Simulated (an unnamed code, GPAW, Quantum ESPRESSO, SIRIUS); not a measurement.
# Cost and result for the equilibrium volume of SnAs

**What was measured.** The equilibrium volume of SnAs (Fm-3m) is reported as 23.43 Å³/atom (arxiv:1910.07426). The runs below try to reproduce it.

```
CELL_PARAMETERS angstrom
0.00000 2.84050 2.84050
2.84050 0.00000 2.84050
2.84050 2.84050 0.00000
ATOMIC_POSITIONS crystal
Sn 0.00000 0.00000 0.00000
As 0.50000 0.50000 0.50000
```

```tsv
rung	level	program and potentials	cutoff (eV)	k mesh	smearing	task	core time	chip	equilibrium volume (Å³/atom)	miss	notes
LDA	LDA	unnamed code, all-electron LAPW, scalar-relativistic	-	8 × 8 × 8	fermi-dirac 0.05	relaxation of cell and atoms	6 s	AMD EPYC 9R45 Zen 5	22.81	-2.6 %	-
GGA + dispersion	PBEsol+D4	unnamed code, all-electron LAPW, scalar-relativistic	-	8 × 8 × 8	fermi-dirac 0.05	relaxation of cell and atoms	6.3 s	AMD EPYC 9R45 Zen 5	22.79	-2.7 %	-
GGA + dispersion	BLYP+D4	unnamed code, all-electron LAPW, scalar-relativistic	-	8 × 8 × 8	fermi-dirac 0.05	relaxation of cell and atoms	8 s	AMD EPYC 9R45 Zen 5	24.27	+3.6 %	-
GGA	PBEsol	unnamed code, all-electron LAPW, scalar-relativistic	-	8 × 8 × 8	fermi-dirac 0.05	relaxation of cell and atoms	22 s	Arm Neoverse V1	23.36	-0.3 %	-
GGA + dispersion	PBEsol+D3(BJ)	unnamed code, all-electron LAPW, scalar-relativistic	-	8 × 8 × 8	fermi-dirac 0.05	relaxation of cell and atoms	22 s	AMD EPYC 7R43 Zen 3	22.46	-4.1 %	-
LDA	LDA	GPAW, the program's PAW data sets (release 1.2.1) made for this functional	600	7 × 7 × 7	fermi-dirac 0.05	equation of state	-	Arm Neoverse V2	22.74	-2.9 %	-
GGA	PBEsol	Quantum ESPRESSO, PseudoDojo 0.4.1 SR PBEsol standard	1143	8 × 8 × 8	fermi-dirac 0.05	equation of state	-	Arm Neoverse V1	23.38	-0.2 %	-
LDA	LDA	SIRIUS, all-electron FP-LAPW, apw+lo standard	-	8 × 8 × 8	fermi-dirac 0.05	equation of state	-	Arm Neoverse V2	22.80	-2.7 %	-
```

Times are single runs on shared hosts and different chips, so they are rough; meshes, cutoffs and the tasks' sizes weigh on the time. All rows: no spin polarisation. Smearing widths are in eV. For a metal such meshes aren't converged. Meshes differ between rows, which moves values too. Meshes are those of the run's cell of 2 atoms unless a note names another. Relaxations start from the cell shown or near it and stop with a little pressure left. The cell shown, of 22.92 Å³ an atom, is the runs' start and not the measured value. Misses use the values as printed. Runs on faulty files, with rough fits or with known faults for this quantity aren't shown. PBE isn't shown for this crystal. No row holds spin-orbit coupling.

By rung: LDA 22.74 to 22.81; GGA + dispersion 22.46 to 24.27; GGA 23.36 to 23.38 (Å³/atom). Measured: 23.43 Å³/atom (arxiv:1910.07426). Closest is PBEsol with Quantum ESPRESSO, PseudoDojo 0.4.1 SR PBEsol standard (-0.2 %). The runs are for a static lattice, while measurements hold temperature and zero-point motion.

The version of Quantum ESPRESSO was 7.5.
